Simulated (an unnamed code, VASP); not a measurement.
Given: the input of a run of VASP 6.6.1 on AgBr.

File run.py:

```python
from ase.calculators.vasp import Vasp
from ase.dft.bandgap import bandgap
from ase.io import read

atoms = read('POSCAR')
calc = Vasp(
    directory='calc',
    xc='lda',
    pp='LDA',
    setups='recommended',
    pp_version='54',
    prec='Accurate',
    encut=520,
    ediff=1e-06,
    ismear=0,
    sigma=0.02,
    lreal=False,
    lasph=True,
    nelm=80,
    algo='Normal',
    isif=2,
    lwave=False,
    lcharg=False,
    kpts=[8, 8, 8],
    gamma=True,
)
atoms.calc = calc

print('energy (eV):', atoms.get_potential_energy())
print('free energy (eV):', atoms.get_potential_energy(force_consistent=True))
print('forces (eV/A):')
print(atoms.get_forces())
print('stress (eV/A^3, Voigt):', atoms.get_stress())
print('Fermi level (eV):', calc.get_fermi_level())
gap, top, bottom = bandgap(calc)
print('band gap (eV):', gap, 'from (spin, k, band)', top, 'to', bottom)
```

The input POSCAR:

```
AgBr
1.0
    0.0000000000      2.8701500000      2.8701500000
    2.8701500000      0.0000000000      2.8701500000
    2.8701500000      2.8701500000      0.0000000000
Ag Br
1 1
Direct
    0.0000000000      0.0000000000      0.0000000000
    0.5000000000      0.5000000000      0.5000000000
```

Potentials or basis: VASP PAW LDA potentials, release 54 (Ag, Br).

Command:

```sh
$ python run.py
```

**Question.** Set up the same calculation for the unnamed code. Potentials there: unnamed-code PAW.

**Answer.** As run (the cutoff follows the program's own potentials):

Contents of input.yaml:

```yaml
crystal:
  lattice:
    - [0.0, 2.87015, 2.87015]
    - [2.87015, 0.0, 2.87015]
    - [2.87015, 2.87015, 0.0]
  atoms:
    - { symbol: Ag, position: [0.0, 0.0, 0.0] }
    - { symbol: Br, position: [0.5, 0.5, 0.5] }
hamiltonian:
  xc: lda
  pseudopotentials: { kind: paw }
kpoints:
  mp_grid: { grid: [8, 8, 8] }
scf:
  occupations: { method: gaussian, width: 0.02 }
output:
  forces: true
  stress: true
  eigenvalues: true
```

Potentials or basis: unnamed-code PAW.

Command:

```bash
$ dft run input.yaml --threads 2 --pin off --max-ram 5632MiB --backend cpu --events-out ev --progress --plain --runs-dir out
```

Both were run:

|  | VASP | unnamed code | unnamed code less VASP |
| --- | --- | --- | --- |
| gap on the k mesh at the Fermi level (eV) | 0.41 | 0.38 | -0.033 |
| least direct gap on the mesh (eV) | 2.34 | 2.31 | -0.029 |
| pressure (GPa) | -4.1 | -4.2 | -0.06 |

The two sets of potentials don't hold the same shells in valence.

Caveats: the PAW data sets come from PBE, with cores solved anew for the run's functional, which leaves a small shift of forces and pressure (unnamed code). A k mesh can miss the band edges. LDA gaps usually lie below the measured ones, often by a third to a half.

Cost of the runs:

- unnamed code: 0.81 s of wall time on 2 threads of an Arm Neoverse V1, started by `dft run input.yaml --threads 2 --pin off --max-ram 5632MiB --backend cpu --events-out ev --progress --plain --runs-dir out`.

Each run was timed once on a host shared with other jobs, which can slow it. A time includes anything else that the run computed. The unnamed code was a development build. These times show the scale of the cost.
